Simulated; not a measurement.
The system is Fe.

```
Fe
1.0
     0.00000    1.94174    1.96511
     1.49844    0.00000    1.96511
     1.49844    1.94174    0.00000
Fe
1
Direct
  0.00000 0.00000 0.00000
```

Base run:

| Quantity | Value |
| --- | --- |
| Program | unnamed code |
| Functional | PBEsol |
| Potentials or basis | all-electron LAPW, scalar-relativistic |
| Cutoff | 316 eV (chosen from the basis error) |
| Basis error allowed | 0.001 eV/atom |
| k mesh | 13 × 13 × 13 |
| Occupations | fermi-dirac, width 0.05 eV |
| Spin | no spin polarisation |

Its results: band gap on the k mesh none (metal or under the smearing width); pressure -29.0 GPa.

Q: The run is repeated on the same cell with these changes: spin from no spin polarisation to collinear spin, ferromagnetic start. What comes out?

A: Band gap on the k mesh none (metal or under the smearing width); pressure -10.5 GPa; net moment 2.17 μB per cell; site moments Fe +2.22 μB.

Caveats: the pressure on the cell as given is tens of GPa (some runs).

Run times: of two timed runs behind this (PBEsol single point), the shorter needed 8.8 s of wall time and the longer 27 s, on 2 threads of Intel Xeon Platinum 8488C (Sapphire Rapids). The hosts were shared with other jobs. The program was a development build.
